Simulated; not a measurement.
Structure: RbBa4Sb3O (I4/mcm) from a database structure, at its r2SCAN minimum. The symmetry is I4/mcm (No. 140, tetragonal); conventional cell a = 9.025 Å, c = 16.602 Å, 37.56 Å³ an atom. Around Rb lie 6 Sb at 3.64–4.15 Å; around Ba lie 1 O at 2.54 Å and 4 Sb at 3.56–3.76 Å; around Sb lie 1 Sb at 2.89 Å and 4 Ba at 3.56 Å and 2 Rb at 3.64 Å; around Sb lie 8 Ba at 3.76 Å and 2 Rb at 4.15 Å; around O lie 4 Ba at 2.54 Å.

```
CELL_PARAMETERS angstrom
-4.51238 4.51238 8.30078
4.51238 -4.51238 8.30078
4.51238 4.51238 -8.30078
ATOMIC_POSITIONS crystal
Rb 0.50000 0.50000 0.00000
Rb 0.00000 0.00000 0.00000
Ba 0.18874 0.00135 0.50000
Ba 0.50135 0.68874 0.50000
Ba 0.49865 0.31126 0.50000
Ba 0.00135 0.50135 0.81261
Ba 0.81126 0.99865 0.50000
Ba 0.68874 0.18874 0.18739
Ba 0.99865 0.49865 0.18739
Ba 0.31126 0.81126 0.81261
Sb 0.11315 0.38685 0.50000
Sb 0.61315 0.11315 0.72631
Sb 0.88685 0.61315 0.50000
Sb 0.38685 0.88685 0.27369
Sb 0.75000 0.75000 0.00000
Sb 0.25000 0.25000 0.00000
O 0.75000 0.25000 0.50000
O 0.25000 0.75000 0.50000
```

The questions ask for values computed with a plane-wave code on this geometry. The values are computed, non-magnetic, and not measurements.

Given (4×4×4 mesh): With r2SCAN the valence top lies at X and the conduction bottom at k = (-0.005, 0, 0.286), 1.21 eV higher; the smallest vertical gap, at Γ–X (0.60 of the way from Γ), is 1.31 eV.

Question: What does PBE give for the gap (4×4×4 mesh)?

Answer: With PBE the valence top lies at X and the conduction bottom at Γ–X (0.60 of the way from Γ), 0.96 eV higher; the smallest vertical gap, at Γ–X (0.60 of the way from Γ), is 1.06 eV. The gap differs by -0.25 eV from r2SCAN's.

Question: What does PBE+SOC give for the gap (4×4×4 mesh)?

Answer: The PBE+SOC gap is indirect, 0.93 eV (X to k = (-0.005, 0, 0.286)), below the direct gap of 1.03 eV at Γ–X (0.60 of the way from Γ). Spin-orbit coupling itself accounts for -0.03 eV. The gap differs by -0.28 eV from r2SCAN's.

Question: Estimate the gap with HSE06 on 2×2×2.

Answer: HSE06 gives an indirect gap of 1.56 eV, from X to k = (-0.005, 0, 0.286); the least direct gap is 1.66 eV at Γ–X (0.60 of the way from Γ). The gap differs by +0.35 eV from r2SCAN's.

Only the levels marked +SOC include spin-orbit coupling.

Where an edge lies off the special points, it is a point of the mesh or the k point where a search put PBE's edge or least direct gap, reused for the other functionals, whose own edges may lie a little apart.

Coordinates of k points refer to the reciprocal vectors of the primitive cell of the runs.

The meshes of the hybrids are coarse, so their gaps aren't converged to the digits shown.

Cost: 6 timed runs behind this (inputs of 18 atoms) took 6.7 to 97 s of wall time each (median 11 s), on one NVIDIA H100 GPU, with 4 threads of AMD EPYC 7R13 (Zen 3). Of these: PBE band structure, 6.7 s; r2SCAN single point, 6.8 s; PBE relaxation, 12 s; r2SCAN relaxation, 15 s; HSE06 single point, 97 s. This isn't a like-for-like benchmark. The hosts were shared, so the times are rough. The program was a development build.
